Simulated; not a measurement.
**Scaling over cards: PBE cell relaxation, YOF (P4/nmm)**

Program: an electronic-structure code. No other job shared the machine, and each run was timed once from launch to exit. Hardware: a node with four NVIDIA GB200 cards and 144 Grace (Neoverse V2) cores. Times and memory are rounded to two significant figures, and ratios are formed from the unrounded values. A row is a single run, so small differences between rows aren't established. System services beside the runs took up to 5 cores (rounded up). Runs with a thread on every core shared the cores with them. Precision is the program's default, which can work at lower precision in parts of a run. Card memory is the largest of readings taken every 0.4 s, so short peaks can be missed, and it isn't given for runs under about 3 s. It shows what a run took, which needn't be the least that it can run in: the program holds more work at once where threads and free memory allow.

Commands are shown without the flags for output files and display.

```
atoms                                                              : 6
valence electrons                                                  : 48
cell volume                                                        : 79.99 Å³
cutoff (chosen by the program)                                     : 420 eV
k mesh                                                             : 21×21×15
k points solved                                                    : 528
symmetry operations used (translations within a supercell counted) : 16
plane waves at Γ                                                   : 1539
dense FFT grid                                                     : 27×27×40
bands at the start                                                 : 30
spin                                                               : none
first density                                                      : atoms corrected by the program's trained network
```

Input used:

```yaml
crystal:
  lattice:
    - [3.832269, 0.000000, 0.000000]
    - [0.000000, 3.832269, 0.000000]
    - [0.000000, 0.000000, 5.446659]
  atoms:
    - { symbol: "Y", position: [0.500000, 0.000000, 0.711476] }
    - { symbol: "Y", position: [0.000000, 0.500000, 0.288524] }
    - { symbol: O, position: [0.000000, 0.000000, 0.500000] }
    - { symbol: O, position: [0.500000, 0.500000, 0.500000] }
    - { symbol: F, position: [0.500000, 0.500000, 0.000000] }
    - { symbol: F, position: [0.000000, 0.000000, 0.000000] }
kpoints:
  mp_grid: { grid: [21, 21, 15] }
basis: { xc_grid: 3 }
hamiltonian:
  xc: pbe
scf:
  occupations: { method: fixed }
relax:
  f_tol: 0.03
  max_steps: 60
  escape_saddle: false
  cell: {}
```

The log of this input tells: bands 30→29. «bands a→b»: once the levels showed a gap the program dropped high empty bands and went on with b of the a at the start.

Commands:

```bash
dft run input.yaml --backend cuda --devices 1
dft run input.yaml --backend cuda --devices 2
dft run input.yaml --backend cuda --devices 4
```

| cards | wall time | speed-up | efficiency | SCF clock | outside it | speed-up on the SCF clock | CPU time | SCF iterations | fullest card (GiB) | threads | steps logged | the cards share |
| --- | --- | --- | --- | --- | --- | --- | --- | --- | --- | --- | --- | --- |
| 1 | 9.6 s | 1.0 | 100 % | 8.4 s | 1.2 s | 1.0 | 3.8 min | 46 | 16 | 72 | 8 |  |
| 2 | 9.5 s | 1.0 | 50 % | 7.5 s | 2.0 s | 1.1 | 5.7 min | 46 | 9.4 | 2×72 | 8 | k points |

The SCF clock is the program's own. It runs from the start of the first SCF loop to the final result and holds forces, stress, later SCFs and response steps. Outside it lie start-up, exit and the set-up ahead of the first loop, which depends on the cell and the method.

SCF iterations are those that the program logged, summed over all steps and exchange cycles of a run; an SCF made in search of a lower state can go uncounted. Steps are those that the program logged; in a cell relaxation they include repeated solves of a cell already reached, such as on a fresh basis. In a relaxation the first is the start geometry and rejected trial steps count. The number of steps, and so the time, hangs on how far the start lies from the minimum, so it is no typical price of a relaxation.

Threads written as a×b are a pools of b host workers, as the log lists them; the log's own count of threads can differ.

Speed-up and efficiency count from the run on 1 card. What limits the scaling wasn't traced. The host workers change with the cards, so the speed-up needn't be that of the cards alone.

The time outside the SCF clock grows with the cards, from 1.2 s on 1 card to 2.0 s on 2 cards, while the SCF clock goes from 8.4 s to 7.5 s.

Problem. What is the wall time on 4 cards?

Solution. It took 8.9 s, a speed-up of 1.1 and an efficiency of 27 %, with 2.4 min of CPU time. Of the wall time 5.1 s is on the SCF clock and 3.8 s outside. The cards share k points, with 4 pools of 36 host workers by the log's list (its own count of threads can differ). The time outside the SCF clock takes 43 % of this run and doesn't shrink with the cards; on the SCF clock alone the speed-up is 1.6. A larger job can scale differently.
